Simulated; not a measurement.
**Which element?**

Cell vectors (Å):

```
0.0000 3.2486 3.2486
3.2486 0.0000 3.2486
3.2486 3.2486 0.0000
```

| atom | a | b | c |
| --- | --- | --- | --- |
| X | 0.0000 | 0.0000 | 0.0000 |
| Te | 0.5000 | 0.5000 | 0.5000 |

Theory: r²SCAN, all-electron LAPW, scalar-relativistic. k mesh 10×10×10, fine mesh 16×16×16, Fermi-Dirac smearing of 0.100 eV, lines of 0.25 eV, Drude damping 0.1 eV.

Independent-particle optical response of a crystal from Kohn-Sham bands on the fine mesh with a Drude term, no local fields or excitons; Cartesian axes as in the cell vectors.

```json
{"Fine mesh": "16, 16, 16", "Line width": "0.25 eV", "Drude damping": "0.1 eV", "Further gaussian width": "0.3 eV"}
```

```csv
photon energy (eV),dielectric imag xx
0.8,11.58
1.6,3.83
2.4,2.57
3.2,2.55
4,6.55
4.8,9.1
5.6,7.6
6.4,7.87
7.2,5.84
8,3.86
8.8,1.75
9.6,1.17
10.4,1.3
11.2,1.76
12,1.27
12.8,0.98
13.6,0.9
14.4,0.88
15.2,0.48
16,0.29
16.8,0.2
17.6,0.25
18.4,0.84
19.2,1.39
20,1.36
```

Task: All X atoms are one element. Which one was computed?

Result: La; the crystal is LaTe (Fm-3m).

Known limits: these sums move with the mesh, by several per cent and more for small sheets; spectra summed at the mesh points alone.

Timing: the r2SCAN band structure behind this (2 atoms in its input) took 75 s (wall time) on one thread of Intel Xeon 6975P-C (Granite Rapids), with a peak memory of 0.52 GiB. Command: `dft run input.yaml --threads 1 --pin off --max-ram 3072MiB --backend cpu --events-out ev --progress --plain --runs-dir out`. The host was shared, so the time is rough. The program was a development build.
